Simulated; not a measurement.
**AgPd: how the settings move a single-point run**

How sensitive is a single-point run of AgPd to its settings? A reference run comes first, then one run with altered input.

Method: reference: DFT, PBE, norm-conserving pseudopotentials, the program's default files, scalar-relativistic.

1 further run of the same task is left out (it didn't finish).

### Step 1. The starting structure

The structure is trigonal, space group R-3m (No. 166). Conventional cell: a = 2.241 Å, b = 2.241 Å, c = 11.035 Å, α = 90.00°, β = 90.00°, γ = 120.00°. Ag (site symmetry -3m) is surrounded by 6 Ag at 2.24 Å and 6 Pd at 2.25 Å. Pd (site symmetry -3m) has 6 Pd at 2.24 Å and 6 Ag at 2.25 Å as nearest neighbours.

Coordinates:

```xyz
2
Lattice="1.1207 0.6470 3.6783 -1.1207 0.6470 3.6783 0.0000 -1.2940 3.6783" Properties=species:S:1:pos:R:3 pbc="T T T"
Ag    0.0000    0.0000    0.0000
Pd    0.0000    0.0000    5.5174
```

### Step 2. The reference run

The input, input.yaml:

```yaml
crystal:
  lattice:
    - [1.1206597559, 0.6470132117, 3.6782902668]
    - [-1.1206597559, 0.6470132117, 3.6782902668]
    - [0.0, -1.2940264235, 3.6782902668]
  atoms:
    - { symbol: Ag, position: [0.0, 0.0, 0.0] }
    - { symbol: Pd, position: [0.5, 0.5, 0.5] }
kpoints:
  mp_grid: { grid: [15, 15, 15] }
scf:
  occupations: { method: fermi_dirac, width: 0.05 }
hamiltonian:
  xc: pbe
  pseudopotentials: { kind: nc }
output:
  forces: true
  stress: true
  eigenvalues: true
  populations: true
```

Command:

```console
dft run input.yaml --threads 1 --pin off --max-ram 2048MiB --backend cpu --events-out ev --progress --plain --runs-dir out
```

### Step 3. Changed: mixing.algorithm anderson, mixing.beta 0.7

input.yaml, as its differences from that of step 2:

```diff
@@ -12,2 +12,3 @@
   occupations: { method: fermi_dirac, width: 0.05 }
+  mixing: { algorithm: anderson, beta: 0.7 }
 hamiltonian:
```

Before running it: what results should come out? Wanted: for each run, ending; energy change; pressure; gap; force.

The runs gave:

| run | ending | energy change | pressure (GPa) | gap (eV) | force (eV/Å) | cycles | time |
| --- | --- | --- | --- | --- | --- | --- | --- |
| reference | converged | 0 | 627.3 | 0.00 | 0.00 | 8 | 20 s |
| 1: mixing.algorithm anderson, mixing.beta 0.7 | converged | 0.0 meV/atom | 627.3 | 0.00 | 0.00 | 7 | 20 s |

Residual by cycle in the longest SCF loop of each run; runs are numbered as in the table. The quantity is the density residual dr2, in eV.

| cycle | reference | run 1 |
| --- | --- | --- |
| 1 | 4.23 | 4.23 |
| 2 | 0.65 | 0.204 |
| 3 | 0.00406 | 0.00554 |
| 4 | 8.4e-4 | 4.8e-4 |
| 5 | 1.2e-4 | 5.8e-6 |
| 6 | 1.9e-6 | 1.2e-6 |
| 7 | 1.4e-7 | 6.1e-9 |
| 8 | 5.3e-10 | - |

What this shows: Same state: the changed mixing leaves the energy within 0.5 meV/atom. Cost: 7 SCF cycles against 8. The structure is not at rest: the sound run finds 627 GPa, so these are no properties of the relaxed crystal. 

Two timed runs behind this (inputs of 2 atoms) needed 20 s of wall time each, on one thread of AMD EPYC 7R13 (Zen 3). The hosts were shared, and the program was a development build.
